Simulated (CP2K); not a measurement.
Runs of CP2K 2026.2 on ReSe2. The typed cell holds 12 atoms: a = 6.606 Å, b = 6.720 Å, c = 6.727 Å, α = 91.82°, β = 104.93°, γ = 118.93°. 

| task | level | potentials or basis | cell | smearing | EPS_DEFAULT | NGRIDS | CUTOFF of the grids | points a segment of the path (NPOINTS) | bands added on the path | gap on the mesh (eV) | pressure (GPa) | largest force (eV/Å) |
| --- | --- | --- | --- | --- | --- | --- | --- | --- | --- | --- | --- | --- |
| band structure | PBEsol | POTENTIAL_UZH Re GTH-PBE-q15, Se GTH-PBE-q6; TZVP-MOLOPT-PBE-GTH basis | as given | fermi-dirac 0.01 eV | 1.0E-9 | 5 | 450 Ry | 10 | 4 | 0.70 | (b) | 3.04 |
| band structure | TB-mBJ | POTENTIAL_UZH Re GTH-PBE-q15, Se GTH-PBE-q6; TZVP-MOLOPT-PBE-GTH basis | as given | fermi-dirac 0.1 eV | 1.0E-10 | 4 | 675 Ry | 8 | 2 | (a) | - | - |
| single point | PBE | POTENTIAL_UZH Re GTH-PBE-q15, Se GTH-PBE-q6; TZVP-MOLOPT-PBE-GTH basis | atoms moved at random, drawn with an rms of 0.05 Å | fermi-dirac 0.05 eV | 1.0E-10 | 5 | 450 Ry | - | - | 0.74 | 9.1 | 4.19 |
| band structure | r2SCAN | POTENTIAL_UZH Re GTH-SCAN-q15, Se GTH-SCAN-q6; TZVP-MOLOPT-SCAN-GTH basis | as given | fermi-dirac 0.0259 eV | 1.0E-10 | 5 | 675 Ry | 10 | 2 | 0.82 | 4.2 | 2.58 |

Alike in all rows: no spin polarisation; k mesh 5 × 5 × 4.

**Question.** Fill in the values left out.

**Answer.** (a) 0.79; (b) 4.6.

Caveats: spin-orbit coupling is left out, which moves the levels of the heavy elements; the basis of atomic orbitals isn't converged, which shifts pressures, moduli and gaps; the potentials were made for another functional, which shifts forces and pressure (some runs); this is a model potential without an energy functional, so only levels have meaning (some runs); an odd mesh through Γ misses points on the zone boundary, where band edges often lie (some runs); forces of over 1 eV/Å show positions far from the minimum, so gaps and moduli don't describe the material at rest (some runs).

A k mesh can miss the band edges, and the runs leave out spin-orbit coupling on Re, Se.

Wall-clock times with 12 atoms in the input: PBEsol band structure, 43 s; PBE single point, 64 s; r2SCAN band structure, 82 s; TB-mBJ band structure, 6 min. They ran on 8 MPI ranks of Intel Xeon 6975P-C (Granite Rapids). Launch command of the longest: `OMP_NUM_THREADS=1 mpirun -n 8 cp2k.psmp -i rese2_bands.inp -o rese2_bands.out`. The times give a sense of scale, and aren't a controlled comparison. The hosts were shared with other jobs, which can slow a run.
